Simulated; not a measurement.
From input file to script: CdCl2, space group P-4m2.

```yaml
crystal:
  lattice:
    - [4.077076, 0.0, 0.0]
    - [0.0, 4.077076, 0.0]
    - [0.0, 0.0, 5.346556]
  atoms:
    - { symbol: Cd, position: [0.5, 0.5, 0.5] }
    - { symbol: Cl, position: [0.0, 0.5, 0.23114900000000002] }
    - { symbol: Cl, position: [0.5, 0.0, 0.768851] }
basis:
  ecutwfc: 450.0
kpoints:
  mp_grid:
    grid: [4, 4, 2]
hamiltonian:
  xc: pbesol
scf:
  occupations:
    method: fixed
gw:
  n_empty_bands: 100
  ecut_chi: 120.0
  qp_bands: [v2, c2]
```

Script `run_gw.py`:
```python
# -*- coding: utf-8 -*-
import dft as az
from pymatgen.core import Lattice, Structure
from pymatgen.io.ase import AseAtomsAdaptor

pmg_structure = Structure(
    Lattice([[4.077076, 0.0, 0.0], [0.0, 4.077076, 0.0], [0.0, 0.0, 5.346556]]),
    ["Cd", "Cl", "Cl"],
    [
        [0.5, 0.5, 0.5],
        [0.0, 0.5, 0.231149],
        [0.5, 0.0, 0.768851],
    ],
)
cdcl2 = az.Crystal.from_ase(AseAtomsAdaptor.get_atoms(pmg_structure))

calculation = (
    cdcl2.calculation()
    .functional("PBEsol")
    .basis(450)
    .kpoints(4, 4, 2)
    .occupations("fixed")
    .gw(empty_bands=100, screening_cutoff=120, quasiparticle_bands=("v2", "c2"))
)
events = []
result = calculation.session().plan().execute(on_event=events.append, runs_dir="gw_run")
gw = next(e["data"] for e in events if e["event"] == "gw_qp")
top = gw["frontier_bands"]["highest_filled_band"]
for qp in gw["qp"]:
    if qp["ik"] == 0:
        print("band", qp["band"], "shift", round(qp["e_qp_ev"] - qp["eps_ks_ev"], 3), "eV, Z =", round(qp["z"], 3))
for key, label in (("eps_ks_ev", "Kohn-Sham"), ("e_qp_ev", "G0W0")):
    filled = max(qp[key] for qp in gw["qp"] if qp["band"] <= top)
    empty = min(qp[key] for qp in gw["qp"] if qp["band"] > top)
    print(f"{label} gap on the mesh: {empty - filled:.3f} eV")
print("static dielectric eigenvalues (RPA, this mesh):", [round(e, 3) for e in gw["screening"][0]["eps_tensor_eigenvalues"]])
```

```console
$ python run_gw.py
band 16 shift -1.163 eV, Z = 0.793
band 17 shift -1.163 eV, Z = 0.793
band 18 shift 1.007 eV, Z = 0.837
band 19 shift 0.895 eV, Z = 0.848
Kohn-Sham gap on the mesh: 2.915 eV
G0W0 gap on the mesh: 5.085 eV
static dielectric eigenvalues (RPA, this mesh): [2.821, 3.191, 3.191]
```

Reading the output:
- This cell is a computed structure, which may not be the phase found in nature.
- Mesh, empty bands and screening cutoff are small, so the quasiparticle gap isn't converged, and it is read on the mesh points alone. Spin-orbit coupling is left out, which matters for heavy elements.
- Hardware and time: 86 s on 1 thread of Arm Neoverse V2, on a shared host, peak memory 0.57 GiB.

(Lines on the test bed's own set-up are left out of the output.)
